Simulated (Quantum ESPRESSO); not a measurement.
HgS: equation of state with SOGGA

HgS:

```
Hg S
1.0
     0.00000    2.92585    2.92585
     2.92585    0.00000    2.92585
     2.92585    2.92585    0.00000
Hg S
1 1
Direct
  0.00000 0.00000 0.00000
  0.75000 0.75000 0.75000
```

Measurements of this composition are mostly on another form, of space group No. 152.

```
Program             : Quantum ESPRESSO 7.5
Task                : equation of state
Functional          : SOGGA
Potentials or basis : PseudoDojo 0.4.1 SR PBE standard
Cutoff              : 898 eV
Density cutoff      : 3592 eV
k mesh              : 8 × 8 × 8
Occupations         : fermi-dirac, width 0.05 eV
Spin                : no spin polarisation
```

- Equilibrium volume: 25.01 Å³/atom
- Bulk modulus: 62 GPa
- Pressure derivative of the bulk modulus: 5.0

Energy against volume, from the lowest point:
```csv
volume (Å³/atom),energy (meV/atom)
23.544,18.99
24.045,7.92
24.546,1.77
25.047,0.00
25.548,2.11
26.049,7.68
26.550,16.30
```

All runs of the series together: 3.3 min on 1 thread of AMD EPYC 7B13 (Zen 3) (shared host).

Caveat: the potentials were made for another functional, which shifts forces and pressure; SOGGA exchange is joined with the correlation of PBE here. The run has no spin-orbit coupling, so splittings on Hg are missing.
